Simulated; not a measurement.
# EuZn2Sb2: the effect of pseudo set

EuZn2Sb2:

```
Eu Sb Zn
1.0
     4.51087    0.00000    0.00000
    -2.25543    3.90652    0.00000
     0.00000    0.00000    7.52255
Eu Sb Zn
1 2 2
Direct
  0.00000 0.00000 0.00000
  0.33333 0.66667 0.26743
  0.66667 0.33333 0.73257
  0.33333 0.66667 0.63850
  0.66667 0.33333 0.36150
```

The cell is a database's computed one.

Alike in all runs:

| Item | Value |
| --- | --- |
| Program | unnamed code |
| Task | single point |
| Functional | PBEsol |
| k mesh | 7 × 7 × 4 |
| Occupations | fermi-dirac, width 0.05 eV |
| Spin | collinear spin, ferromagnetic start |
| Starting moments | [7.0, 0.0, 0.0, 0.0, 0.0] μB |

**Question.** One run gave: pressure -2.1 GPa; moment 6.95 μB; largest force 0.08 eV/Å. Which pseudo set did it use?
A. JTH PAW
B. built-in PAW earlier set
C. built-in PAW

**Answer.** B.

```csv
pseudo set,cutoff,pressure (GPa),moment (μB),largest force (eV/Å)
built-in PAW,420 eV (not typed: the program's choice for these potentials),-2.1,6.95,0.09
JTH PAW,1950 eV (not typed: the program's choice for these potentials),-2.4,6.93,0.10
built-in PAW earlier set,660 eV (not typed: the program's choice for these potentials),-2.1,6.95,0.08
```

Caveats: a cell with one magnetic atom can't hold antiferromagnetic order, which such compounds often take; the PAW data sets come from PBE, with cores solved anew for the run's functional, which leaves a small shift of forces and pressure (some runs).

The runs don't all hold the same shells in valence.

Time and hardware: 3 timed runs behind this (PBEsol single point; inputs of 5 atoms) took 32 s to 5.9 min of wall time each, on one thread of Intel Xeon at 2.3 GHz. Launch command: `dft run input.yaml --threads 1 --pin off --max-ram 3584MiB --backend cpu --events-out ev --progress --plain --runs-dir out`. The hosts were shared, so the times are rough. The program was a development build.
